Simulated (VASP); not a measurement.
# InAs: single point with r2SCAN

Crystal: InAs.

```
In As
1.0
    -0.65534    2.73436    2.73436
     2.73436   -0.65534    2.73436
     2.73436    2.73436   -0.65534
In As
1 1
Direct
  0.00000 0.00000 0.00000
  0.75000 0.75000 0.75000
```

Measurements of this composition are mostly on another form, of space group No. 216.

```json
{
 "Program": "VASP 6.6.1",
 "Task": "single point",
 "Functional": "r2SCAN",
 "Potentials or basis": "VASP PAW PBE potentials, release 64 (In_d, As)",
 "Cutoff": "520 eV",
 "k mesh": "10 × 10 × 10",
 "Occupations": "gaussian, width 0.03 eV",
 "Spin": "no spin polarisation"
}
```

| Item | Value |
| --- | --- |
| Pressure | 17.8 GPa |
| Largest force | 9.693 eV/Å |
| Band gap on the k mesh | none (metal or under the smearing width) |

Forces in eV/Å, atoms in the order of the input:
```
In   5.596  5.596  5.596
As  -5.596 -5.596 -5.596
```

Stress tensor (GPa, compression positive):
```
17.84 24.48 24.48
24.48 17.84 24.48
24.48 24.48 17.84
```

Levels at points of the mesh, in eV from the Fermi level:
| k point | band 6 | band 7 | band 8 | band 9 | band 10 | band 11 | band 12 | band 13 |
| --- | --- | --- | --- | --- | --- | --- | --- | --- |
| (0.00, 0.00, 0.00) | -12.29 | -0.85 | -0.01 | -0.01 | 0.14 | 3.16 | 3.16 | 8.75 |
| (0.50, 0.00, 0.00) | -11.16 | -5.77 | -0.48 | -0.12 | 1.63 | 4.26 | 6.33 | 8.76 |
| (0.50, 0.50, 0.00) | -10.27 | -5.69 | -3.33 | -0.89 | 1.03 | 3.78 | 7.20 | 8.88 |
| (0.50, 0.50, 0.50) | -9.65 | -5.69 | -2.25 | -2.25 | -0.17 | 3.83 | 3.83 | 6.08 |

Run time: 3.3 min on 1 thread of AMD EPYC 9R14 (Zen 4) (shared host), peak memory 0.22 GiB.

Caveat: so large a pressure means that the cell lies far from this level's equilibrium, or that cutoff or potentials fall short; the potentials were made for another functional, which shifts forces and pressure.
